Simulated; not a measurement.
## Run times of several calculations on BAs with nitrogen replacing As

BAs with nitrogen replacing As, neutral cell. Cell: 54 atoms, space group F-43m, a = 10.134 Å, b = 10.134 Å, c = 10.134 Å, α = 60.00°, β = 60.00°, γ = 60.00°.

All runs are DFT with the program on 1 thread of Arm Neoverse V1 (aarch64; 8 cores open to the job, memory cap 3.0 GiB, no GPU), a shared host.

Question: Rank the runs by wall time, shortest first.
A. single point, PBE, 420 eV, 2×2×2 k-points, smearing 0.01 eV
B. relaxation of the ions, PBE, 420 eV, 2×2×2 k-points, smearing 0.01 eV
C. single point at relaxed positions, r2SCAN, 500 eV, 2×2×2 k-points, smearing 0.01 eV

Answer: A (84 s, 1.6 GiB), C (2.9 min, 2.4 GiB), B (5.2 min, 1.8 GiB).
